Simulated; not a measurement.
The system is Si.

```
Si
1.0
    -2.37137    2.37137    1.32927
     2.37137   -2.37137    1.32927
     2.37137    2.37137   -1.32927
Si
2
Direct
  0.50000 0.50000 0.00000
  0.25000 0.75000 0.50000
```

This isn't the form of Si at room conditions, which is diamond.

Base run:

```yaml
Program: an electronic-structure code
Functional: PBEsol
Potentials_or_basis: built-in PAW
Cutoff: 420 eV
Density_cutoff: 1680 eV
k_mesh: 11 × 11 × 11
Occupations: fermi-dirac, width 0.05 eV
Spin: no spin polarisation
```

Its results: band gap on the k mesh none (metal or under the smearing width); pressure 0.7 GPa.

Task: After a change of settings the same cell gave: band gap on the k mesh none (metal or under the smearing width); pressure 10.3 GPa. Which change was it?
A. functional from PBEsol to BLYP
B. functional from PBEsol to r2SCAN; cutoff from 420 eV to 500 eV; density cutoff from 1680 eV to 2000 eV
C. functional from PBEsol to LDA

Result: A.

BLYP binds less tightly than PBEsol, so the same cell stands under more pressure.

Caveats: the PAW data sets come from PBE, with cores solved anew for the run's functional, which leaves a small shift of forces and pressure; the potentials were made for another functional, which shifts forces and pressure (some runs).

Not every run made on this cell is shown here.

Run times: 15 timed runs behind this (inputs of 2 atoms) took 0.67 to 87 s of wall time each (median 22 s), on 2 threads of AMD EPYC 7R13 (Zen 3) or AMD EPYC 9R45 (Zen 5), plus one NVIDIA H100 GPU for 11 of the runs. Among them: BLYP band structure, 0.67 s on 2 threads; LDA band structure, 1.5 s on 2 threads. This isn't a like-for-like benchmark. The hosts were shared, so the times are rough. The program was a development build.
